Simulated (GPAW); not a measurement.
**Mg3Si in GPAW: the effect of strain hydrostatic**

Mg3Si:

```
Si Mg
1.0
     3.00216    0.00000    0.00000
     0.00000    4.73778    0.00000
     0.00000    0.00000    4.98848
Si Mg
1 3
Direct
  0.50000 0.00000 0.16437
  0.50000 0.50000 0.84138
  0.00000 0.50000 0.32648
  0.00000 0.00000 0.66778
```

The cell comes from a database or a generator and needn't be the stable form of this composition.

Alike in all runs:

```yaml
Program: GPAW 26.7.0
Task: single point
Functional: PBEsol
Potentials_or_basis: PAW data sets generated in the run's folder for this functional
Cutoff: 800 eV
Basis: pw
k_mesh: 9 × 6 × 5
Occupations: fermi-dirac, width 0.05 eV
Spin: no spin polarisation
Maxiter: 150
```

One run gave: pressure 5.6 GPa; largest force 0.06 eV/Å. Which strain hydrostatic did it use?
A. 0.02
B. -0.01
C. 0.01
D. -0.04
E. -0.02

D.

```tsv
strain hydrostatic	pressure (GPa)	largest force (eV/Å)
-0.04	5.6	0.06
-0.02	1.8	0.03
-0.01	0.2	0.03
0	-1.2	0.03
0.01	-2.4	0.04
0.02	-3.4	0.04
0.04	-5.1	0.05
```

Caveats: the density grid can change from cell to cell, which puts small steps into energies and stress.

Cost: 7 timed runs behind this (PBEsol single point; inputs of 4 atoms) took 78 s to 2 min of wall time each (median 1.9 min), on one thread of Arm Neoverse V2. The hosts were shared with other jobs.
